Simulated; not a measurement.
## Phonons of SrMn2P2

The computed numbers are results of PBEsol, scalar-relativistic (collinear spin) in a plane-wave PAW code at 420 eV, Gaussian smearing of 0.15 eV; PAW files: the program's generated set soft_2.

```xyz
5
Lattice="3.7678 0.0000 0.0000 -1.8839 3.2630 0.0000 0.0000 0.0000 7.0463" Properties=species:S:1:pos:R:3 pbc="T T T"
Mn    1.8839    1.0877    2.7419
Mn    0.0000    2.1753    4.3044
P     1.8839    1.0877    4.9682
P     0.0000    2.1753    2.0781
Sr    0.0000    0.0000    0.0000
```

The chain of runs began from a structure of the Materials Project database, expanded in volume; all values here are this work's own. Such entries can be computed or ordered models and not known phases.

Moments typed, the run going on from the state of an earlier one (μB, in the order of the atoms): 1.85, 1.85, 0.0, 0.0, 0.0.

The spin moment ends at 3.52 μB for each cell as shown.

Force constants come from finite displacements in a 2×2×1 supercell (the unit cell's 10×10×6 k-mesh, folded to it); the long-range dipole term is not included. Points in reciprocal vectors of this cell: Γ = (0.000, 0.000, 0.000), M = (0.500, 0.000, 0.000), K = (0.333, 0.333, 0.000), A = (0.000, 0.000, 0.500), L = (0.500, 0.000, 0.500), H = (0.333, 0.333, 0.500).

The supercell isn't repeated along every axis, so wave vectors with a part along such an axis can't be had from it and are left out, and thermodynamic sums miss that dispersion.

Q: Is the structure dynamically stable along this path, and where does the spectrum end?

A: Yes: no branch is imaginary beyond numerical noise. The highest frequency is 398 cm⁻¹, at M. Points that don't fit the supercell are interpolated.

Frequencies at the named points (cm⁻¹, imaginary ones negative):
| point | ω (cm⁻¹) |
| --- | --- |
| Γ | 0 0 0 140 140 148 148 170 250 363 379 379 379 388 388 |
| M | 114 116 122 138 158 185 192 199 225 286 308 360 368 387 398 |
| K | 99 131 131 148 166 182 182 218 218 295 295 346 360 396 396 |

Q: What does the harmonic approximation give for the vibrational free energy, entropy and heat capacity?

A: Zero-point energy 43.6 meV/atom.
```csv
T (K),F_vib (meV/atom),S (J/K per mole of atoms),C_V (J/K per mole of atoms)
100,41.1,7.2,11.8
200,27.8,18.1,19.4
300,4.4,26.6,22.1
400,-26.7,33.1,23.3
500,-63.9,38.4,23.8
600,-106.0,42.8,24.2
700,-152.3,46.5,24.4
800,-202.3,49.8,24.5
900,-255.4,52.7,24.6
1000,-311.3,55.3,24.7
```

The highest mode, 398 cm⁻¹, is worth 570 K. At 300 K the heat capacity has reached 89 % of the classical limit 3R = 24.9 J/K per mole of atoms, since the stiffer modes are still partly frozen out.

The crystal is a metal or nearly so; low and unstable modes depend on mesh and smearing.

Cost: 17 min on 4 threads of Arm Neoverse V2, on a shared host, peak memory 3.8 GiB.

Site moments are of spin, integrated over atomic spheres. No antiparallel order was tried.
